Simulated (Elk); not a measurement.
TePb: equation of state with PBE

The system is TePb.

```xyz
2
Lattice="0.0000 3.2310 3.2310 3.2310 0.0000 3.2310 3.2310 3.2310 0.0000" Properties=species:S:1:pos:R:3 pbc="T T T"
Pb    0.0000    0.0000    0.0000
Te    3.2310    3.2310    3.2310
```

| Property | Result |
| --- | --- |
| Program | Elk 11.2.3 (patched build) |
| Task | equation of state |
| Functional | PBE |
| Potentials or basis | APW+lo converged |
| rgkmax | 10 |
| k mesh | 7 × 7 × 7 |
| Occupations | fermi-dirac, width 0.05 eV |
| Spin | no spin polarisation |

```json
{
  "Equilibrium volume": "35.45 Å³/atom",
  "Bulk modulus": "39 GPa",
  "Pressure derivative of the bulk modulus": "4.2"
}
```

Energy against volume, from the lowest point:
```tsv
volume (Å³/atom)	energy (meV/atom)
31.706	58.12
32.380	37.56
33.055	21.86
33.730	10.75
34.404	3.63
35.079	0.12
35.753	0.00
```

All runs of the series together: 3.5 min on 2 threads of Arm Neoverse V2 (shared host).

Caveat: this odd mesh misses L, where the gap lies, so gap, dielectric constants and Born charges aren't listed. Spin-orbit coupling is left out, which matters for the levels of Pb, Te.
